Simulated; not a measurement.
# NiI2 (R-3m): equation of state

The task here is to estimate one member of a computed series from the others.

The COD entry's cell or inner coordinates are ideal or old and differ from later refinements, so a difference from it is no clean test against experiment.

Computed with an electronic-structure code (DFT PBE, scalar-relativistic, plane waves, PAW, unless a step's input says otherwise).

The runs add the D3(BJ) dispersion term to the functional named. Spin polarisation is switched off on purpose; where the compound carries moments, volume, stiffness and gap are then not the real material's.

### The structure to begin with

The structure is trigonal, space group R-3m (No. 166). Conventional cell: a = 3.824 Å, b = 3.824 Å, c = 18.344 Å, α = 90.00°, β = 90.00°, γ = 120.00°. Around Ni (site symmetry -3m) lie 6 I at 2.67 Å. I (site symmetry 3m) is surrounded by 3 Ni at 2.67 Å.

Coordinates:

```cif
data_structure
_symmetry_space_group_name_H-M 'P 1'
_symmetry_Int_Tables_number 1
_cell_length_a 6.5008
_cell_length_b 6.5008
_cell_length_c 6.5008
_cell_angle_alpha 34.205
_cell_angle_beta 34.205
_cell_angle_gamma 34.205
_cell_volume 77.42
loop_
_atom_site_label
_atom_site_type_symbol
_atom_site_fract_x
_atom_site_fract_y
_atom_site_fract_z
_atom_site_occupancy
Ni1 Ni 0.00000 0.00000 0.00000 1
I1 I 0.25174 0.25174 0.25174 1
I2 I 0.74826 0.74826 0.74826 1
```

An earlier run at PBE left this cell at 25.806 Å³/atom and 0.03 GPa (10×10×10 mesh).

Volume factors to run: 0.980, 1.020, 0.960, 1.040.

The first run:

input.yaml reads:

```yaml
crystal:
  lattice:
    - [1.8989709703, 1.0963714009, 6.0734976795]
    - [-1.8989709703, 1.0963714009, 6.0734976795]
    - [0.0, -2.1927428018, 6.0734976795]
  atoms:
    - { symbol: Ni, position: [0.0, 0.0, 0.0] }
    - { symbol: I, position: [0.2517357455, 0.2517357455, 0.2517357455] }
    - { symbol: I, position: [0.7482642545, 0.7482642545, 0.7482642545] }
basis:
  ecutwfc: 420
  ecutrho_ratio: 4
kpoints:
  mp_grid: { grid: [10, 10, 10] }
hamiltonian:
  xc: pbe
  dispersion: d3bj
scf:
  occupations: { method: gaussian, width: 0.05 }
output:
  forces: true
  stress: true
  eigenvalues: true
relax:
  f_tol: 0.01
  max_steps: 40
  cell: { stress_tol: 0.1, fix: [volume] }
```

Launch:

```bash
$ dft run input.yaml --threads 2 --pin off --max-ram 5120MiB --backend cpu --events-out ev --progress --plain --runs-dir out
```

Steps of the session up to this table: At 0.980 of the relaxed volume; At 1.020 of the relaxed volume; Volume × 0.960; Volume × 1.040.

One table of the session follows, with a row left open; its other results are not shown here.

It belongs to the step «The fit». 

| volume (Å³/atom) | energy (meV/atom) | pressure (GPa) |
| --- | --- | --- |
| 24.774 | 4.59 | 1.55 |
| 25.290 | 1.11 | 0.72 |
| 25.806 | 0.00 | 0.03 |
| 26.322 | ? | ? |
| 26.838 | 3.51 | -1.03 |

Estimate the missing values for volume (Å³/atom) = 26.322.

Worked estimate for «energy (meV/atom)». A straight line through the neighbours (25.806, 0.00) and (26.838, 3.51) gives 0.00 + (3.51 − 0.00) × (26.322 − 25.806) / (26.838 − 25.806) = 1.75; a parabola fitted to 3 rows on both sides gives 0.80.

**Answer.** energy (meV/atom): 0.92; pressure (GPa): -0.59. In «energy (meV/atom)» the line misses by +0.83 and the parabola by -0.12.

Run times: 5 of the runs behind this (inputs of 3 atoms) took 16 to 23 s of wall time each (median 18 s), on 2 threads of Intel Xeon 6975P-C (Granite Rapids). The hosts were shared with other jobs. The program was a development build.
